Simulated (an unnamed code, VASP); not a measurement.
AlGaN2 in VASP and in the unnamed code

```
Al Ga N
1.0
     3.23332    0.00000    0.00000
    -1.61666    2.80013    0.00000
     0.00000    0.00000    5.24726
Al Ga N
1 1 2
Cartesian
  0.0000 0.0000 5.2416
  1.6167 0.9334 2.6107
  1.6167 0.9334 0.5863
  0.0000 0.0000 3.2964
```

Alike in both runs: functional PBE; k mesh 9 × 9 × 6; occupations gaussian, width 0.02 eV; no spin polarisation.

The unnamed code relaxed the structure, and its values are those at the end. VASP's run is a single point on that final structure, the one shown.

|  | VASP | unnamed code |
| --- | --- | --- |
| version | VASP 6.6.1 | unnamed code |
| potentials or method | VASP PAW PBE potentials, release 64 (Al, Ga_d, N) | scalar-relativistic, plane waves, PAW |
| plane-wave cutoff (eV) | 520 | 420 |
| valence electrons in the cell | 26 | 26 |

The unnamed code gave:

- gap on the k mesh at the Fermi level (eV): 2.27
- least direct gap on the mesh (eV): 2.27
- pressure (GPa): -9.5
- rms of the force components (eV/Å): 0.002

Which values does VASP return?

gap on the k mesh at the Fermi level (eV): 2.27; least direct gap on the mesh (eV): 2.27; pressure (GPa): -9.5; rms of the force components (eV/Å): 0.010.

A hybrid or GW would open this gap; PBE tends to underestimate it.

Time and hardware:

|  | VASP | unnamed code |
| --- | --- | --- |
| wall time | not given | 18 s |
| run on | 1 core | 1 thread |
| processor | Intel Xeon 6975P-C (Granite Rapids) | Intel Xeon Platinum 8375C (Ice Lake) |
| launch command | `mpirun -np 1 vasp_std > vasp.out` | `dft run input.yaml --threads 1 --pin off --max-ram 2560MiB --backend cpu --events-out ev --progress --plain --runs-dir out` |

Each time is that of a single run on a host shared with other jobs, which can slow it. The unnamed code's time covers its whole relaxation, of 4 steps. The unnamed code was a development build.
